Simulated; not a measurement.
# InP (P1): convergence with k mesh

Aim: find how far k mesh must go before the results for InP settle, at r2SCAN. This setting moves, with any that are tied to it; all else stays.

Program: an electronic-structure code. These are calculated values, not measurements. Logs are shortened: lines on timing, memory, paths and dates and some standing lists are left out, and cuts for length are marked.

## (1) The cell of the first run

The typed cell holds 2 atoms: a = 4.144 Å, b = 4.144 Å, c = 4.144 Å, α = 60.00°, β = 60.00°, γ = 60.00°.

The cell isn't the ideal one: atoms moved at random, drawn with an rms of 0.05 Å.

## (2) With k mesh 3 × 3 × 3

Contents of input.yaml:

```yaml
crystal:
  lattice:
    - [0.0, 2.9305, 2.9305]
    - [2.9305, 0.0, 2.9305]
    - [2.9305, 2.9305, 0.0]
  atoms:
    - { symbol: In, position: [0.007649, -0.008311, -0.011907] }
    - { symbol: P, position: [0.755472, 0.745867, 0.765181] }
hamiltonian:
  xc: r2scan
  pseudopotentials: { kind: paw }
kpoints:
  mp_grid: { grid: [3, 3, 3] }
scf:
  occupations: { method: fermi_dirac, width: 0.1 }
output:
  forces: true
  stress: true
  eigenvalues: true
```

Potentials or basis: built-in PAW.

Started as:

```
dft run input.yaml --threads 2 --pin off --max-ram 5632MiB --backend cpu --events-out ev --progress --plain --runs-dir out
```

Standard output:

```text
Warning: RAYON_NUM_THREADS=2 ignored (pool sized by the plan → 2); use --threads N
Engine: dft, x86_64-unknown-linux-gnu
Pseudopotentials: kind: paw
Pseudopotential: In, paw, valence charge 13, recommended cutoff 500 eV (meta_gga), In.paw
Pseudopotential: P, paw, valence charge 5, recommended cutoff 500 eV (meta_gga), P.paw
Functional definition: r2SCAN
  parameter k0 = 0.174
  parameter k1 = 0.065
  parameter a1 = 4.9479
  exchange = r2scan_x(k0 = k0, k1 = k1, a1 = a1)
  correlation = r2scan_c
Crystal: 2 atoms, lattice volume = 50.333 Å³
Basis set: ecut = 500 eV, 1243 PW (Γ), exchange–correlation on 128×128×128 points (64 copies of the dense FFT grid, shifted against one another)
Bands: 13, of which v1, the nominal top of the filled ones, is band 9 counted from 1 (8 counted from 0)
Symmetry: 1 space group operations
Space group: P1 (ITA 1), of the structure as read, at distance tolerance 3.7e-5 Å
k-points: 14 of 27 (time reversal used)
Non-local potential: In, projectors of the file, l = 0: 2, l = 1: 2, l = 2: 2, l = 3: 2
Non-local potential: P, projectors of the file, l = 0: 2, l = 1: 2, l = 2: 2
PAW form: soft (Blöchl's): semilocal exchange-correlation on the pseudo side does not see the compensation charge
PAW frozen core: In, regenerated for the run's functional (the file was generated under x = pbe(κ = 0.804, μ = 0.2195149727645171), c = pbe(β = 0.06672455060314922))
PAW frozen core: P, regenerated for the run's functional (the file was generated under x = pbe(κ = 0.804, μ = 0.2195149727645171), c = pbe(β = 0.06672455060314922))
PAW one-centre angular grid: In, 590 points (default); XC on 289 of its mesh's 2783 points in the sphere
PAW one-centre angular grid: P, 302 points (default); XC on 160 Gauss nodes
Initial density: superposition of atomic densities (neutral atoms: chi_scale 0, normalization atom), corrected by the library's trained network
Initial wavefunctions: pseudopotential atomic-orbital guess
Functional: x = r2scan, c = r2scan; τ floored in thin density (d = 2e-4 eV/Å³)
SCF iter   1: F=—  HF=-6371.279083 eV  |F-HF|=—  |Δ(HF+E_count)|=         —  Δρ=8.29e-3  dr2=2.13e-2  dr2_τ=1.41e-2  ethr=1.77e-3  ⟨swp⟩=6.0  Hψ=1232  notcnv=0
preconditioner: auto → none  [insulator: Δε(μ)=0.916 eV  Ē_g=15.657 eV  σ=0.100 eV  W_gap=0.98  n_scr=14 (ndim 8)  ℏωp=22.2 eV  f_vac=0.019  D(μ)=0.02/eV (n_scr^D=0)  ε∞_Penn≈3.0]
SCF iter   2: F=—  HF=-6371.293540 eV  |F-HF|=—  |Δ(HF+E_count)|=   1.45e-2  Δρ=2.69e-3  dr2=2.45e-3  dr2_τ=1.18e-4  ethr=1.18e-4  ⟨swp⟩=2.1  Hψ=472  notcnv=0
SCF iter   3: F=—  HF=-6371.294372 eV  |F-HF|=—  |Δ(HF+E_count)|=   8.32e-4  Δρ=1.13e-3  dr2=3.60e-4  dr2_τ=6.40e-6  ethr=1.36e-5  ⟨swp⟩=2.4  Hψ=305  notcnv=0
SCF iter   4: F=—  HF=-6371.294413 eV  |F-HF|=—  |Δ(HF+E_count)|=   4.05e-5  Δρ=1.44e-4  dr2=1.52e-5  dr2_τ=8.50e-7  ethr=2.00e-6  ⟨swp⟩=2.9  Hψ=324  notcnv=0
SCF iter   5: F=—  HF=-6371.294411 eV  |F-HF|=—  |Δ(HF+E_count)|=   1.08e-6  Δρ=2.88e-5  dr2=2.83e-7  dr2_τ=2.39e-8  ethr=8.46e-8  ⟨swp⟩=2.5  Hψ=284  notcnv=0
SCF iter   6: F=-6371.294412 eV  HF=-6371.294412 eV  |F-HF|=3.12e-8  |Δ(HF+E_count)|=   1.32e-7  Δρ=7.85e-6  dr2=5.71e-8  dr2_τ=1.09e-9  ethr=5.56e-10  ⟨swp⟩=8.0  Hψ=1002  notcnv=0
SCF 1 converged in 6 iterations: F = -6371.294412 eV  dr2 = 5.71e-8
SCF converged after 6 iterations
Free energy (F): -6371.294412 eV
Harris-Foulkes:  -6371.294412 eV  (|F-HF|=3.12e-8)
Internal energy: -6371.293573 eV  (E = F + TS)
E sigma→0 (E₀):  -6371.293992 eV
Entropy (-TS):   -0.000838 eV (-0.419 meV/atom)
Fermi energy:    7.599875 eV
--- Per-component energies (eV) ---
  E_band       = -60.978436
  E_kinetic    = 314.732719
  E_local      = -1401.826771  (includes V_loc(G=0)·N_el)
  E_nonlocal   = 401.814746
  E_hartree    = 554.446876
  E_xc         = -259.223904
  E_vxc        = -171.498708  (∫ρ·V_xc dr)
  E_paw        = -4761.949571  (= ΣΔE_a)
  E_vpaw       = -323.273720  (= ΣTr[D̂ρ^β])
  E_aug_tail   = 0.000008  (compensation charges beyond the density's cutoff)
  E_vtau       = 10.176444  (kinetic-family band-sum trace: ∫τ·v_τ [+ j·A + Jᵃ·Aᵃ] dr)
  E_ewald      = -1220.162381
  E_core_change = 0.874704  (= ΣΔE_core)
  E_smearing   = -0.000838  (= −TS)
  E_closure    = -0.000000  (closes the sum)
  Σ components = -6371.294412   (vs F -6371.294412, Δ=0.00e0)
--- Forces (eV/Å), atoms counted from 1 ---
  atom   1  In     0.79593639     0.64537189     0.23703606
  atom   2  P     -0.79591938    -0.64534608    -0.23703666
  max |Σ_I F_I| component: 2.58e-5 eV/Å
--- Stress (GPa, compression-positive) ---
        2.790903       0.677675       2.011996
        0.677675       2.904815       2.494880
        2.011996       2.494881       3.108846
  P = ⅓ Tr σ = 2.9349 GPa (29.349 kbar)
--- Band table (eV; the first three rows and the last of 14) ---
  k-point 0: bands = ["-7.9662", "-7.9202", "-7.9036", "-7.7599", "-7.7594", "-5.0701", "6.6755", "6.9501", "7.1171", "8.0642", "11.1965", "11.2574", "11.4625"]
  k-point 1: bands = ["-8.0226", "-7.9111", "-7.8931", "-7.7523", "-7.7500", "-3.9376", "2.4566", "5.9394", "6.2456", "8.7471", "11.7680", "12.2026", "13.6014"]
  k-point 2: bands = ["-8.0294", "-7.9057", "-7.8777", "-7.7537", "-7.7503", "-3.9073", "2.2578", "5.8802", "6.3464", "8.8742", "11.7373", "12.4044", "13.6173"]
  k-point 13: bands = ["-8.0843", "-7.8656", "-7.8201", "-7.7762", "-7.7476", "-2.6901", "1.1304", "3.3269", "5.2965", "9.9499", "12.3482", "13.9369", "14.4469"]
```

Run time: 5.3 s. Hardware: 2 threads of Intel Xeon at 2.50GHz (Skylake/Cascade Lake), shared host; peak memory 0.46 GiB.

What came out:

```
Free energy            : -6371.2944 eV
Pressure               : 2.9 GPa
Largest force          : 1.052 eV/Å
Band gap on the k mesh : 0.95 eV, direct
```

## (3) With k mesh 4 × 4 × 4

Edit input.yaml of step 2 so:

```diff
@@ -12,3 +12,3 @@
 kpoints:
-  mp_grid: { grid: [3, 3, 3] }
+  mp_grid: { grid: [4, 4, 4] }
 scf:
```

Potentials or basis: built-in PAW.

Started as:

```
dft run input.yaml --threads 2 --pin off --max-ram 5632MiB --backend cpu --events-out ev --progress --plain --runs-dir out
```

Wall time 7.7 s (2 threads of Intel Xeon at 2.50GHz (Skylake/Cascade Lake), shared host); peak memory 0.5 GiB.

What came out:

```
Free energy            : -6371.5734 eV
Pressure               : 2.3 GPa
Largest force          : 1.038 eV/Å
Band gap on the k mesh : 0.97 eV, direct
```

## (4) With k mesh 5 × 5 × 5

Edit input.yaml of step 3 so:

```diff
@@ -12,3 +12,3 @@
 kpoints:
-  mp_grid: { grid: [4, 4, 4] }
+  mp_grid: { grid: [5, 5, 5] }
 scf:
```

Started as:

```
dft run input.yaml --threads 2 --pin off --max-ram 5632MiB --backend cpu --events-out ev --progress --plain --runs-dir out
```

It took 11 s on 2 threads of Intel Xeon at 2.50GHz (Skylake/Cascade Lake), shared host; peak memory 0.54 GiB.

Results:

- Free energy: -6371.6436 eV
- Pressure: 2.1 GPa
- Largest force: 1.033 eV/Å
- Band gap on the k mesh: 0.98 eV, direct

## (5) With k mesh 6 × 6 × 6

Edit input.yaml of step 4 so:

```diff
@@ -12,3 +12,3 @@
 kpoints:
-  mp_grid: { grid: [5, 5, 5] }
+  mp_grid: { grid: [6, 6, 6] }
 scf:
```

Started as:

```
dft run input.yaml --threads 2 --pin off --max-ram 5632MiB --backend cpu --events-out ev --progress --plain --runs-dir out
```

Run time: 16 s. Hardware: 2 threads of Intel Xeon at 2.50GHz (Skylake/Cascade Lake), shared host; peak memory 0.57 GiB.

What came out:

```yaml
Free_energy: -6371.6641 eV
Pressure: 2.1 GPa
Largest_force: 1.031 eV/Å
Band_gap_on_the_k_mesh: 0.98 eV, direct
```

## (6) With k mesh 7 × 7 × 7

Edit input.yaml of step 5 so:

```diff
@@ -12,3 +12,3 @@
 kpoints:
-  mp_grid: { grid: [6, 6, 6] }
+  mp_grid: { grid: [7, 7, 7] }
 scf:
```

Potentials or basis: built-in PAW.

Started as:

```
dft run input.yaml --threads 2 --pin off --max-ram 5632MiB --backend cpu --events-out ev --progress --plain --runs-dir out
```

Wall time 23 s (2 threads of Intel Xeon at 2.50GHz (Skylake/Cascade Lake), shared host); peak memory 0.63 GiB.

Results (log left out):

```
Free energy            : -6371.6708 eV
Pressure               : 2.0 GPa
Largest force          : 1.030 eV/Å
Band gap on the k mesh : 0.98 eV, direct
```

## (7) With k mesh 9 × 9 × 9

Edit input.yaml of step 6 so:

```diff
@@ -12,3 +12,3 @@
 kpoints:
-  mp_grid: { grid: [7, 7, 7] }
+  mp_grid: { grid: [9, 9, 9] }
 scf:
```

Started as:

```
dft run input.yaml --threads 2 --pin off --max-ram 5632MiB --backend cpu --events-out ev --progress --plain --runs-dir out
```

Wall time 42 s (2 threads of Intel Xeon at 2.50GHz (Skylake/Cascade Lake), shared host); peak memory 0.79 GiB.

Results (log left out):

```yaml
Free_energy: -6371.6741 eV
Pressure: 2.1 GPa
Largest_force: 1.030 eV/Å
Band_gap_on_the_k_mesh: 0.98 eV, direct
```

## (8) With k mesh 11 × 11 × 11

Edit input.yaml of step 7 so:

```diff
@@ -12,3 +12,3 @@
 kpoints:
-  mp_grid: { grid: [9, 9, 9] }
+  mp_grid: { grid: [11, 11, 11] }
 scf:
```

Started as:

```
dft run input.yaml --threads 2 --pin off --max-ram 5632MiB --backend cpu --events-out ev --progress --plain --runs-dir out
```

Run time: 78 s. Hardware: 2 threads of Intel Xeon at 2.50GHz (Skylake/Cascade Lake), shared host; peak memory 1 GiB.

Results (log left out):

```
Free energy            : -6371.6746 eV
Pressure               : 2.1 GPa
Largest force          : 1.030 eV/Å
Band gap on the k mesh : 0.98 eV, direct
```

## (9) With k mesh 13 × 13 × 13

Edit input.yaml of step 8 so:

```diff
@@ -12,3 +12,3 @@
 kpoints:
-  mp_grid: { grid: [11, 11, 11] }
+  mp_grid: { grid: [13, 13, 13] }
 scf:
```

Potentials or basis: built-in PAW.

Started as:

```
dft run input.yaml --threads 2 --pin off --max-ram 5632MiB --backend cpu --events-out ev --progress --plain --runs-dir out
```

Run time: 2.2 min. Hardware: 2 threads of Intel Xeon at 2.50GHz (Skylake/Cascade Lake), shared host; peak memory 1.4 GiB.

Results (log left out):

* Free energy: -6371.6747 eV
* Pressure: 2.1 GPa
* Largest force: 1.030 eV/Å
* Band gap on the k mesh: 0.98 eV, direct

## (10) Result

| k mesh | energy less the tightest run, at zero smearing (meV/atom) | pressure (GPa) | largest force (eV/Å) | gap on the mesh (eV) | SCF cycles | CPU time (s) | peak memory (GiB) |
| --- | --- | --- | --- | --- | --- | --- | --- |
| 3 × 3 × 3 | 190.34 | 2.93 | 1.052 | 0.947 | 6 | 9.7 | 0.46 |
| 4 × 4 × 4 | 50.74 | 2.26 | 1.038 | 0.969 | 6 | 14 | 0.5 |
| 5 × 5 × 5 | 15.56 | 2.09 | 1.033 | 0.976 | 6 | 20 | 0.54 |
| 6 × 6 × 6 | 5.31 | 2.06 | 1.031 | 0.979 | 6 | 31 | 0.57 |
| 7 × 7 × 7 | 1.97 | 2.05 | 1.030 | 0.980 | 6 | 44 | 0.63 |
| 9 × 9 × 9 | 0.32 | 2.05 | 1.030 | 0.981 | 6 | 81 | 0.79 |
| 11 × 11 × 11 | 0.05 | 2.05 | 1.030 | 0.981 | 6 | 150 | 1 |
| 13 × 13 × 13 | 0.00 | 2.06 | 1.030 | 0.981 | 6 | 260 | 1.4 |

Against the tightest run, the energy stays within 1 meV/atom from 9 × 9 × 9 on; the pressure stays within 0.1 GPa from 5 × 5 × 5 on; the largest force stays within 0.005 eV/Å from 5 × 5 × 5 on; the gap on the mesh stays within 0.01 eV from 5 × 5 × 5 on. Meshes of other sizes hit other points, so gaps and Fermi surfaces needn't settle smoothly. The tightest run that finished is the yardstick and may itself not be fully converged.

Caveats: odd divisions of the mesh miss points on the zone boundary, where band edges often lie, so the gap on the mesh can be too wide; spin-orbit coupling is left out, which moves the levels of the heavy elements; the PAW data sets come from PBE, with cores solved anew for the run's functional, which leaves a small shift of forces and pressure.
